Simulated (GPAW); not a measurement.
# MgS (Niningerite) (Fm-3m) in GPAW: settings compared

The runs below take MgS (Niningerite) through relaxation of cell and atoms, single point, with PBEsol+D3(BJ), PBEsol+D3(BJ)+ATM, PBEsol+D4, PBEsol, PBE.

Program: GPAW 26.7.0. These are calculated values, not measurements. Logs are shortened: lines on timing, memory, paths and dates and some standing lists are left out, and cuts for length are marked. The log counts tension as positive stress, the text compression.

## (1) The crystal as given

The structure is cubic, space group Fm-3m (No. 225). The conventional cell has a = 5.203 Å, b = 5.203 Å, c = 5.203 Å, α = 90.00°, β = 90.00°, γ = 90.00°. S (site symmetry m-3m) has 6 Mg at 2.60 Å as nearest neighbours. Mg (site symmetry m-3m) is surrounded by 6 S at 2.60 Å.

## (2) Relaxation of cell and atoms, PBEsol+D3(BJ)

Input file run.py:

```python
from ase import Atoms
from ase.calculators.mixing import SumCalculator
from ase.filters import FrechetCellFilter
from ase.io import write
from ase.optimize import BFGS
from dftd3.ase import DFTD3
from gpaw import GPAW, PW, setup_paths

setup_paths.insert(0, '.')

atoms = Atoms(['S', 'Mg'],
              cell=[[0.0, 2.60165, 2.60165],
                    [2.60165, 0.0, 2.60165],
                    [2.60165, 2.60165, 0.0]],
              scaled_positions=[[0.5, 0.5, 0.5],
                                [0.0, 0.0, 0.0]],
              pbc=True)

calc = GPAW(mode=PW(800),
            xc='PBEsol',
            kpts={'size': (9, 9, 9), 'gamma': True},
            occupations={'name': 'fermi-dirac', 'width': 0.05},
            nbands=16,
            convergence={'density': 1e-05, 'forces': 0.0001},
            maxiter=150,
            txt='gpaw.txt')
atoms.calc = SumCalculator([calc, DFTD3(method='pbesol', damping='d3bj')])
opt = BFGS(FrechetCellFilter(atoms), trajectory='relax.traj', logfile='-')
done = opt.run(fmax=0.02, steps=60)
calc.write('gs.gpw')
write('result.traj', atoms)
print('Converged:', done)
print('Cell:', atoms.cell.cellpar().round(4))
print('Volume:', round(atoms.get_volume(), 4))
print(atoms.get_scaled_positions().round(5))
```

Potentials or basis: PAW data sets generated in the run's folder for this functional, pw.

On the command line:

```sh
$ gpaw-setup -f PBEsol Mg S
$ OMP_NUM_THREADS=1 python run.py
```

gpaw.txt:

```text
__  _  _
 | _ |_)|_||  |
 |__||  | ||/\| - 26.7.0

Input parameters:
  mode=PW(ecut=800.0),
  convergence={'density': 1e-05, 'forces': 0.0001},
  kpts=MonkhorstPack(size=(9, 9, 9), gamma=True),
  maxiter=150,
  nbands=16,
  occupations=Occupations(name='fermi-dirac', width=0.05),
  xc=XC(name='PBEsol')

Diagonalizing LCAO Hamiltonian
Converting LCAO to pw mode

               S

       Mg

Atoms  # Å, Bohr magnetons
|   | symbol |        x |        y |        z |    initial magnetic moments |
|---|--------|----------|----------|----------|-----------------------------|
| 0 |      S | 2.601650 | 2.601650 | 2.601650 | ( 0.0000,  0.0000,  0.0000) |
| 1 |     Mg | 0.000000 | 0.000000 | 0.000000 | ( 0.0000,  0.0000,  0.0000) |

Unit cell  # Å
| periodic |        x |        y |        z |  lengths |    angles |
|----------|----------|----------|----------|----------|-----------|
|      yes | 0.000000 | 2.601650 | 2.601650 | 3.679289 | 60.000000 |
|      yes | 2.601650 | 0.000000 | 2.601650 | 3.679289 | 60.000000 |
|      yes | 2.601650 | 2.601650 | 0.000000 | 3.679289 | 60.000000 |

Number of symmetries: 48
Symmetry operations  # r_c * U_cc + t_c -> r_c
|    | kind |            matrix            |
|----|------|------------------------------|
|  0 |  σ   |  1, 0, 0,  1, 0,-1,  1,-1, 0 |
|  1 |  C2  |  1, 0, 0,  1,-1, 0,  1, 0,-1 |
|  2 |  E   |  1, 0, 0,  0, 1, 0,  0, 0, 1 |
|  3 |  σ   |  1, 0, 0,  0, 0, 1,  0, 1, 0 |
|  4 |  C4  |  1, 0,-1,  1, 0, 0,  1,-1, 0 |
|  5 |  S6  |  1, 0,-1,  1,-1, 0,  1, 0, 0 |
|  6 |  σ   |  1, 0,-1,  0, 1,-1,  0, 0,-1 |
|  7 |  C3  |  1, 0,-1,  0, 0,-1,  0, 1,-1 |
|  8 |  S6  |  1,-1, 0,  1, 0, 0,  1, 0,-1 |
|  9 |  C4  |  1,-1, 0,  1, 0,-1,  1, 0, 0 |
| 10 |  C3  |  1,-1, 0,  0,-1, 1,  0,-1, 0 |
| 11 |  σ   |  1,-1, 0,  0,-1, 0,  0,-1, 1 |
| 12 |  σ   |  0, 1, 0,  1, 0, 0,  0, 0, 1 |
| 13 |  C4  |  0, 1, 0,  0, 1,-1, -1, 1, 0 |
[... 167 lines left out ...]
SCF iterations
|iter     | |      energy | eigst |  dens |force |
|---------|-|-------------|-------|-------|------|
|iter:   1| |   -9.470431 | -0.02 |       |      |
|iter:   2| |   -9.411315 | -2.31 | -1.17 |      |
|iter:   3| |   -9.170016 | -1.83 | -1.21 |      |
|iter:   4| |   -9.172172 | -3.34 | -1.81 |      |
|iter:   5| |   -9.172882c| -4.21 | -2.23 |      |
|iter:   6| |   -9.172891c| -5.97 | -3.44 |      |
|iter:   7| |   -9.172893c| -7.08 | -3.91 |      |
|iter:   8| |   -9.172893c| -8.55c| -4.80 |      |
|iter:   9| |   -9.172893c| -9.41c| -5.70c|      |
|iter:  10| |   -9.172893c| -9.84c| -6.15c|-24.13c|

Converged in 10 steps
Energy contributions relative to reference atoms: (reference = -16277.884661)

Energy contributions:
  Kinetic:           6.536374
  Coulomb:          -5.448321
  Zero:              0.055785
  External:          0.000000
  Xc:              -10.316730
  Entropy:          -0.000000
  Spinorbit:         0.000000
  ----------------------------
  Free energy:      -9.172893
  Extrapolated:     -9.172893
[... 24 lines left out ...]
Gap: 2.843 eV
Transition (v -> c):
  (s=0, k=0, n=7, [0.00, 0.00, 0.00]) -> (s=0, k=30, n=8, [0.44, 0.44, 0.00])
Direct/indirect transitions are different
Direct gap: 3.596 eV
Transition at: (s=0, k=0, n=7, [0.00, 0.00, 0.00])

Stress tensor  # eV/Ang^3
|        x |        y |        z |
|----------|----------|----------|
| 0.005630 | 0.000000 | 0.000000 |
| 0.000000 | 0.005630 | 0.000000 |
| 0.000000 | 0.000000 | 0.005630 |

Forces  # eV/Ang
|       x |       y |        z |
|---------|---------|----------|
| 0.00000 | 0.00000 | -0.00000 |  # S    0
| 0.00000 | 0.00000 |  0.00000 |  # Mg   1

Interpolating wave functions to new cell

               S

       Mg

Atoms  # Å, Bohr magnetons
|   | symbol |         x |         y |         z |    initial magnetic moments |
|---|--------|-----------|-----------|-----------|-----------------------------|
| 0 |      S |  2.594101 |  2.594101 |  2.594101 | ( 0.0000,  0.0000,  0.0000) |
| 1 |     Mg | -0.000000 | -0.000000 | -0.000000 | ( 0.0000,  0.0000,  0.0000) |

Unit cell  # Å
| periodic |         x |         y |         z |  lengths |    angles |
|----------|-----------|-----------|-----------|----------|-----------|
|      yes | -0.000000 |  2.594101 |  2.594101 | 3.668612 | 60.000000 |
|      yes |  2.594101 | -0.000000 |  2.594101 | 3.668612 | 60.000000 |
|      yes |  2.594101 |  2.594101 | -0.000000 | 3.668612 | 60.000000 |

Number of symmetries: 48
Symmetry operations  # r_c * U_cc + t_c -> r_c
|    | kind |            matrix            |
|----|------|------------------------------|
|  0 |  σ   |  1, 0, 0,  1, 0,-1,  1,-1, 0 |
|  1 |  C2  |  1, 0, 0,  1,-1, 0,  1, 0,-1 |
|  2 |  E   |  1, 0, 0,  0, 1, 0,  0, 0, 1 |
|  3 |  σ   |  1, 0, 0,  0, 0, 1,  0, 1, 0 |
|  4 |  C4  |  1, 0,-1,  1, 0, 0,  1,-1, 0 |
|  5 |  S6  |  1, 0,-1,  1,-1, 0,  1, 0, 0 |
|  6 |  σ   |  1, 0,-1,  0, 1,-1,  0, 0,-1 |
|  7 |  C3  |  1, 0,-1,  0, 0,-1,  0, 1,-1 |
|  8 |  S6  |  1,-1, 0,  1, 0, 0,  1, 0,-1 |
|  9 |  C4  |  1,-1, 0,  1, 0,-1,  1, 0, 0 |
| 10 |  C3  |  1,-1, 0,  0,-1, 1,  0,-1, 0 |
| 11 |  σ   |  1,-1, 0,  0,-1, 0,  0,-1, 1 |
| 12 |  σ   |  0, 1, 0,  1, 0, 0,  0, 0, 1 |
| 13 |  C4  |  0, 1, 0,  0, 1,-1, -1, 1, 0 |
[... 167 lines left out ...]
SCF iterations
|iter     | |      energy | eigst |  dens |force |
|---------|-|-------------|-------|-------|------|
|iter:   1| |   -9.176074 | -2.42 |       |      |
|iter:   2| |   -9.175680 | -4.84 | -2.36 |      |
|iter:   3| |   -9.173950c| -4.34 | -2.40 |      |
|iter:   4| |   -9.173923c| -6.04 | -3.35 |      |
|iter:   5| |   -9.173918c| -6.26 | -3.67 |      |
|iter:   6| |   -9.173919c| -7.94c| -4.48 |      |
|iter:   7| |   -9.173919c| -7.79c| -5.01c|      |
|iter:   8| |   -9.173919c| -8.50c| -5.85c|-23.81c|

Converged in 8 steps
Energy contributions relative to reference atoms: (reference = -16277.884661)

Energy contributions:
  Kinetic:           7.053765
  Coulomb:          -5.845143
  Zero:              0.054599
  External:          0.000000
  Xc:              -10.437140
  Entropy:          -0.000000
  Spinorbit:         0.000000
  ----------------------------
  Free energy:      -9.173919
  Extrapolated:     -9.173919
[... 24 lines left out ...]
Gap: 2.861 eV
Transition (v -> c):
  (s=0, k=0, n=7, [0.00, 0.00, 0.00]) -> (s=0, k=30, n=8, [0.44, 0.44, 0.00])
Direct/indirect transitions are different
Direct gap: 3.664 eV
Transition at: (s=0, k=0, n=7, [0.00, 0.00, 0.00])

Stress tensor  # eV/Ang^3
|         x |        y |         z |
|-----------|----------|-----------|
|  0.001480 | 0.000000 | -0.000000 |
|  0.000000 | 0.001480 |  0.000000 |
| -0.000000 | 0.000000 |  0.001480 |

Forces  # eV/Ang
|        x |       y |       z |
|----------|---------|---------|
| -0.00000 | 0.00000 | 0.00000 |  # S    0
| -0.00000 | 0.00000 | 0.00000 |  # Mg   1

Interpolating wave functions to new cell

               S

       Mg

Atoms  # Å, Bohr magnetons
|   | symbol |         x |         y |        z |    initial magnetic moments |
|---|--------|-----------|-----------|----------|-----------------------------|
| 0 |      S |  2.558315 |  2.558315 | 2.558315 | ( 0.0000,  0.0000,  0.0000) |
| 1 |     Mg | -0.000000 | -0.000000 | 0.000000 | ( 0.0000,  0.0000,  0.0000) |

Unit cell  # Å
| periodic |         x |        y |        z |  lengths |    angles |
|----------|-----------|----------|----------|----------|-----------|
|      yes | -0.000000 | 2.558315 | 2.558315 | 3.618004 | 60.000000 |
|      yes |  2.558315 | 0.000000 | 2.558315 | 3.618004 | 60.000000 |
|      yes |  2.558315 | 2.558315 | 0.000000 | 3.618004 | 60.000000 |

Number of symmetries: 48
Symmetry operations  # r_c * U_cc + t_c -> r_c
|    | kind |            matrix            |
|----|------|------------------------------|
|  0 |  σ   |  1, 0, 0,  1, 0,-1,  1,-1, 0 |
|  1 |  C2  |  1, 0, 0,  1,-1, 0,  1, 0,-1 |
|  2 |  E   |  1, 0, 0,  0, 1, 0,  0, 0, 1 |
|  3 |  σ   |  1, 0, 0,  0, 0, 1,  0, 1, 0 |
|  4 |  C4  |  1, 0,-1,  1, 0, 0,  1,-1, 0 |
|  5 |  S6  |  1, 0,-1,  1,-1, 0,  1, 0, 0 |
|  6 |  σ   |  1, 0,-1,  0, 1,-1,  0, 0,-1 |
|  7 |  C3  |  1, 0,-1,  0, 0,-1,  0, 1,-1 |
|  8 |  S6  |  1,-1, 0,  1, 0, 0,  1, 0,-1 |
|  9 |  C4  |  1,-1, 0,  1, 0,-1,  1, 0, 0 |
| 10 |  C3  |  1,-1, 0,  0,-1, 1,  0,-1, 0 |
| 11 |  σ   |  1,-1, 0,  0,-1, 0,  0,-1, 1 |
| 12 |  σ   |  0, 1, 0,  1, 0, 0,  0, 0, 1 |
| 13 |  C4  |  0, 1, 0,  0, 1,-1, -1, 1, 0 |
[... 167 lines left out ...]
SCF iterations
|iter     | |      energy | eigst |  dens |force |
|---------|-|-------------|-------|-------|------|
|iter:   1| |   -9.208860 | -1.07 |       |      |
|iter:   2| |   -9.200197 | -3.54 | -1.69 |      |
|iter:   3| |   -9.161304 | -3.00 | -1.73 |      |
|iter:   4| |   -9.160688 | -4.70 | -2.68 |      |
|iter:   5| |   -9.160591c| -4.91 | -3.00 |      |
|iter:   6| |   -9.160593c| -6.60 | -3.81 |      |
|iter:   7| |   -9.160593c| -7.79c| -4.34 |      |
|iter:   8| |   -9.160593c| -8.94c| -5.22c|      |
|iter:   9| |   -9.160593c|-10.50c| -6.13c|-25.33c|

Converged in 9 steps
Energy contributions relative to reference atoms: (reference = -16277.884661)

Energy contributions:
  Kinetic:           9.639227
  Coulomb:          -7.820935
  Zero:              0.048798
  External:          0.000000
  Xc:              -11.027683
  Entropy:          -0.000000
  Spinorbit:         0.000000
  ----------------------------
  Free energy:      -9.160593
  Extrapolated:     -9.160593
[... 24 lines left out ...]
Gap: 2.945 eV
Transition (v -> c):
  (s=0, k=0, n=7, [0.00, 0.00, 0.00]) -> (s=0, k=30, n=8, [0.44, 0.44, 0.00])
Direct/indirect transitions are different
Direct gap: 4.000 eV
Transition at: (s=0, k=0, n=7, [0.00, 0.00, 0.00])

Stress tensor  # eV/Ang^3
|         x |         y |         z |
|-----------|-----------|-----------|
| -0.020510 |  0.000000 | -0.000000 |
|  0.000000 | -0.020510 |  0.000000 |
| -0.000000 |  0.000000 | -0.020510 |

Forces  # eV/Ang
|        x |        y |        z |
|----------|----------|----------|
| -0.00000 | -0.00000 | -0.00000 |  # S    0
|  0.00000 | -0.00000 |  0.00000 |  # Mg   1

# Writing to gs.gpw (mode='')
```

It took 53 s on 1 thread of Arm Neoverse V1, shared host; peak memory 0.2 GiB.

What came out:

```yaml
Free_energy: -9.7933 eV
Relaxed_volume: 16.74 Å³/atom
Relaxed_cell: a = 3.618 Å, b = 3.618 Å, c = 3.618 Å, α = 60.00°, β = 60.00°, γ = 60.00°
Space_group_after_relaxing_to_0.05_Å: Fm-3m (No. 225)
Energy_gained_by_relaxing: 9.8 meV/atom
Ionic_steps: 3
Pressure_after_relaxing: 0.2 GPa
Band_gap_on_the_k_mesh: 2.95 eV, indirect (least direct gap 4.00 eV)
Dispersion_energy_per_atom: -0.316 eV
```

Step by step:
| step | energy change (eV) | largest force (eV/Å) | pressure (GPa) | volume (Å³) |
| --- | --- | --- | --- | --- |
| 1 | 0.0000 | 0.0000 | -3.70 | 35.22 |
| 2 | -0.0064 | 0.0000 | -3.09 | 34.91 |
| 3 | -0.0196 | 0.0000 | 0.18 | 33.49 |

Final structure:
```xyz
2
Lattice="0.0000 2.5583 2.5583 2.5583 0.0000 2.5583 2.5583 2.5583 0.0000" Properties=species:S:1:pos:R:3 pbc="T T T"
S     2.5583    2.5583    2.5583
Mg    0.0000    0.0000    0.0000
```

Caveat: the real-space grid changes only in steps as the cell moves; an odd mesh through Γ misses points on the zone boundary, where band edges often lie.

## (3) Relaxation of cell and atoms, PBEsol+D3(BJ)+ATM

run.py, as its differences from that of step 2:

```diff
@@ -26,3 +26,3 @@
             txt='gpaw.txt')
-atoms.calc = SumCalculator([calc, DFTD3(method='pbesol', damping='d3bj')])
+atoms.calc = SumCalculator([calc, DFTD3(damping='d3bj', params_tweaks=dict(method='pbesol', atm=True))])
 opt = BFGS(FrechetCellFilter(atoms), trajectory='relax.traj', logfile='-')
```

Potentials or basis: PAW data sets generated in the run's folder for this functional, pw.

On the command line:

```sh
$ gpaw-setup -f PBEsol Mg S
$ OMP_NUM_THREADS=1 python run.py
```

Wall time 54 s (1 thread of Arm Neoverse V1, shared host); peak memory 0.2 GiB.

The run converged. Its results:

```yaml
Free_energy: -9.7484 eV
Relaxed_volume: 16.84 Å³/atom
Relaxed_cell: a = 3.625 Å, b = 3.625 Å, c = 3.625 Å, α = 60.00°, β = 60.00°, γ = 60.00°
Space_group_after_relaxing_to_0.05_Å: Fm-3m (No. 225)
Energy_gained_by_relaxing: 7.8 meV/atom
Ionic_steps: 3
Pressure_after_relaxing: 0.1 GPa
Band_gap_on_the_k_mesh: 2.93 eV, indirect (least direct gap 3.95 eV)
Dispersion_energy_per_atom: -0.292 eV
```

The path:
```csv
step,energy change (eV),largest force (eV/Å),pressure (GPa),volume (Å³)
1,0.0000,0.0000,-3.32,35.22
2,-0.0052,0.0000,-2.76,34.94
3,-0.0156,0.0000,0.14,33.68
```

Final structure:
```cif
data_structure
_symmetry_space_group_name_H-M 'P 1'
_symmetry_Int_Tables_number 1
_cell_length_a 3.6248
_cell_length_b 3.6248
_cell_length_c 3.6248
_cell_angle_alpha 60.000
_cell_angle_beta 60.000
_cell_angle_gamma 60.000
_cell_volume 33.68
loop_
_atom_site_label
_atom_site_type_symbol
_atom_site_fract_x
_atom_site_fract_y
_atom_site_fract_z
_atom_site_occupancy
S1 S 0.50000 0.50000 0.50000 1
Mg1 Mg 0.00000 0.00000 0.00000 1
```

Levels at points of the mesh, in eV from the valence-band top:
| k point | band 4 | band 5 | band 6 | band 7 | band 8 | band 9 | band 10 | band 11 | band 12 |
| --- | --- | --- | --- | --- | --- | --- | --- | --- | --- |
| (0.00, 0.00, 0.00) | -41.36 | -12.95 | 0.00 | 0.00 | 0.00 | 3.95 | 7.78 | 7.78 | 7.78 |

Caveat: the real-space grid changes only in steps as the cell moves; an odd mesh through Γ misses points on the zone boundary, where band edges often lie.

## (4) Relaxation of cell and atoms, PBEsol+D4

run.py, as its differences from that of step 3:

```diff
@@ -5,3 +5,3 @@
 from ase.optimize import BFGS
-from dftd3.ase import DFTD3
+from dftd4.ase import DFTD4
 from gpaw import GPAW, PW, setup_paths
@@ -26,3 +26,3 @@
             txt='gpaw.txt')
-atoms.calc = SumCalculator([calc, DFTD3(damping='d3bj', params_tweaks=dict(method='pbesol', atm=True))])
+atoms.calc = SumCalculator([calc, DFTD4(method='pbesol')])
 opt = BFGS(FrechetCellFilter(atoms), trajectory='relax.traj', logfile='-')
```

On the command line:

```sh
$ gpaw-setup -f PBEsol Mg S
$ OMP_NUM_THREADS=1 python run.py
```

Run time: 1.7 min. Hardware: 1 thread of Arm Neoverse V1, shared host; peak memory 0.25 GiB.

The run converged. Its results:

| Item | Value |
| --- | --- |
| Free energy | -9.5099 eV |
| Relaxed volume | 17.07 Å³/atom |
| Relaxed cell | a = 3.641 Å, b = 3.641 Å, c = 3.641 Å, α = 60.00°, β = 60.00°, γ = 60.00° |
| Space group after relaxing (to 0.05 Å) | Fm-3m (No. 225) |
| Energy gained by relaxing | 3.8 meV/atom |
| Ionic steps | 3 |
| Pressure after relaxing | 0.1 GPa |
| Band gap on the k mesh | 2.91 eV, indirect (least direct gap 3.84 eV) |
| Dispersion energy per atom | -0.170 eV |

Step by step:
| step | energy change (eV) | largest force (eV/Å) | pressure (GPa) | volume (Å³) |
| --- | --- | --- | --- | --- |
| 1 | 0.0000 | 0.0000 | -2.33 | 35.22 |
| 2 | -0.0025 | 0.0000 | -1.93 | 35.03 |
| 3 | -0.0076 | 0.0000 | 0.07 | 34.14 |

Final structure:
```
S Mg
1.0
     0.00000    2.57479    2.57479
     2.57479    0.00000    2.57479
     2.57479    2.57479    0.00000
S Mg
1 1
Direct
  0.50000 0.50000 0.50000
  0.00000 0.00000 0.00000
```

Levels at points of the mesh, in eV from the valence-band top:
```tsv
k point	band 6	band 7	band 8	band 9	band 10	band 11
(0.00, 0.00, 0.00)	0.00	0.00	0.00	3.84	7.79	7.79
```

Caveat: the real-space grid changes only in steps as the cell moves; an odd mesh through Γ misses points on the zone boundary, where band edges often lie. A hybrid or GW would open this gap; PBEsol tends to underestimate it.

## (5) Single point, PBEsol

Input file run.py:

```python
from ase import Atoms
from ase.dft.bandgap import bandgap
from ase.io import write
from ase.units import GPa
from gpaw import GPAW, PW, setup_paths

setup_paths.insert(0, '.')

atoms = Atoms(['S', 'Mg'],
              cell=[[0.0, 2.60165, 2.60165],
                    [2.60165, 0.0, 2.60165],
                    [2.60165, 2.60165, 0.0]],
              scaled_positions=[[0.5, 0.5, 0.5],
                                [0.0, 0.0, 0.0]],
              pbc=True)

calc = GPAW(mode=PW(600),
            xc='PBEsol',
            kpts={'size': (7, 7, 7), 'gamma': True},
            occupations={'name': 'fermi-dirac', 'width': 0.05},
            nbands=16,
            maxiter=120,
            txt='gpaw.txt')
atoms.calc = calc
energy = atoms.get_potential_energy()
forces = atoms.get_forces()
stress = atoms.get_stress()
calc.write('gs.gpw')
write('result.traj', atoms)
print(f'Energy: {energy:.6f} eV')
print('Forces (eV/A):')
print(forces.round(4))
print('Stress (GPa):', (stress / GPa).round(3))
print('Fermi level:', round(calc.get_fermi_level(), 4), 'eV')
print(f'Gap: {bandgap(calc)[0]:.4f} eV, direct: {bandgap(calc, direct=True)[0]:.4f} eV')
```

On the command line:

```sh
$ gpaw-setup -f PBEsol Mg S
$ OMP_NUM_THREADS=1 python run.py
```

Wall time 11 s (1 thread of Arm Neoverse V1, shared host); peak memory 0.14 GiB.

Results (log left out):

```
Free energy            : -9.1673 eV
Pressure               : -0.9 GPa
Band gap on the k mesh : 2.93 eV, indirect (least direct gap 3.60 eV)
```

Levels at points of the mesh, in eV from the valence-band top:
| k point | band 5 | band 6 | band 7 | band 8 | band 9 | band 10 | band 11 | band 12 |
| --- | --- | --- | --- | --- | --- | --- | --- | --- |
| (0.00, 0.00, 0.00) | -12.68 | 0.00 | 0.00 | 0.00 | 3.60 | 7.81 | 7.81 | 7.81 |

Caveat: the cutoff is short for stress and forces, so pressures can be off by a GPa or more; an odd mesh through Γ misses points on the zone boundary, where band edges often lie.

(Continued in part 2 of 2.)
